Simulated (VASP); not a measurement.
The system is NbB2.

```
CELL_PARAMETERS angstrom
3.08600 0.00000 0.00000
-1.54300 2.67255 0.00000
0.00000 0.00000 3.30600
ATOMIC_POSITIONS crystal
Nb 0.00000 0.00000 0.00000
B 0.33333 0.66667 0.50000
B 0.66667 0.33333 0.50000
```

* Program: VASP 6.6.1
* Task: relaxation of cell and atoms
* Functional: PBEsol
* Dispersion: D3(BJ)
* Potentials or basis: VASP PAW PBE potentials, release 64 (Nb_sv, B)
* Cutoff: 520 eV
* k mesh: 15 × 15 × 12
* Occupations: gaussian, width 0.1 eV
* Spin: no spin polarisation

At the start: pressure -7.1 GPa; volume 9.09 Å³/atom.

Q: How do energy, volume and symmetry change on relaxing?

A: Over 9 steps the energy falls by 5.4 meV/atom and the volume is 8.87 Å³/atom (-2.4 %); space group P6/mmm (No. 191, to 0.05 Å).

Step by step:
| step | energy change (eV) | largest force (eV/Å) | pressure (GPa) | volume (Å³) |
| --- | --- | --- | --- | --- |
| 1 | 0.0000 | 0.0000 | -7.10 | 27.27 |
| 2 | 0.0173 | 0.0000 | 11.96 | 25.71 |
| 3 | -0.0152 | 0.0000 | 0.13 | 26.62 |
| 4 | -0.0152 | 0.0000 | 0.28 | 26.61 |
| 5 | -0.0161 | 0.0000 | 0.15 | 26.61 |
| 6 | -0.0161 | 0.0000 | 0.12 | 26.61 |
| 7 | -0.0161 | 0.0000 | 0.11 | 26.61 |
| 8 | -0.0161 | 0.0000 | -0.15 | 26.63 |
| 9 | -0.0161 | 0.0000 | 0.00 | 26.62 |

Final structure:
```
Nb B
1.0
     3.07186    0.00000    0.00000
    -1.53593    2.66030    0.00000
     0.00000    0.00000    3.25741
Nb B
1 2
Cartesian
  0.0000 0.0000 0.0000
  0.0000 1.7735 1.6287
  1.5359 0.8868 1.6287
```

Caveat: the PAW data sets were made with another functional, which shifts forces and pressure a little; pairwise dispersion overbinds metals, which lowers pressure and volume.

Run time: the PBEsol+D3(BJ) cell relaxation behind this (3 atoms in its input) took 4.2 min on one MPI rank of Intel Xeon Platinum 8488C (Sapphire Rapids). Command: `mpirun -np 1 vasp_std > vasp.out`. The host was shared, so the time is rough.
